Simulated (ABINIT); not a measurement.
Runs of ABINIT 10.8.3 (patched build) on TlCl. The structure is cubic, space group Pm-3m (No. 221). The conventional cell has a = 3.834 Å, b = 3.834 Å, c = 3.834 Å, α = 90.00°, β = 90.00°, γ = 90.00°. Tl (site symmetry m-3m) has 8 Cl at 3.32 Å as nearest neighbours. Cl (site symmetry m-3m) has 8 Tl at 3.32 Å as nearest neighbours. 

| task | level | potentials or basis | k mesh | gap on the mesh (eV) | pressure (GPa) |
| --- | --- | --- | --- | --- | --- |
| band structure | SOGGA | JTH PAW PBE v2.0 | 7 × 7 × 7 | - | -2.1 |
| band structure | HCTH407 | JTH PAW PBE v2.0 | 7 × 7 × 7 | - | 4.9 |
| single point | LDA | JTH PAW LDA v2.0 | 4 × 4 × 4 | 1.86 | (b) |
| single point | PBE | JTH PAW PBE v2.0 | 6 × 6 × 6 | 2.08 | (a) |

Alike in all rows: no spin polarisation; cell as given; cutoff (eV) 680; smearing fermi-dirac 0.05 eV.

Q: Fill in the values left out.

A: (a) 1.0; (b) -3.4.

Caveats: the PAW data sets were made with another functional, which shifts forces and pressure a little (some runs); spin-orbit coupling is left out, which moves the levels of the heavy elements (some runs); spin-orbit coupling is left out, which as a rule narrows the gap of such compounds by several tenths of an eV (some runs).

A k mesh can miss the band edges, and the runs leave out spin-orbit coupling on Tl.

Wall time of the runs with 2 atoms in the input: LDA single point, 9.8 s; PBE single point, 22 s; HCTH407 band structure, 74 s; SOGGA band structure, 93 s. They ran on one thread of Arm Neoverse V2. Launch command: `abinit run.abi > log 2>&1`. The times give a sense of scale, and aren't a controlled comparison. The hosts were shared with other jobs, which can slow a run.
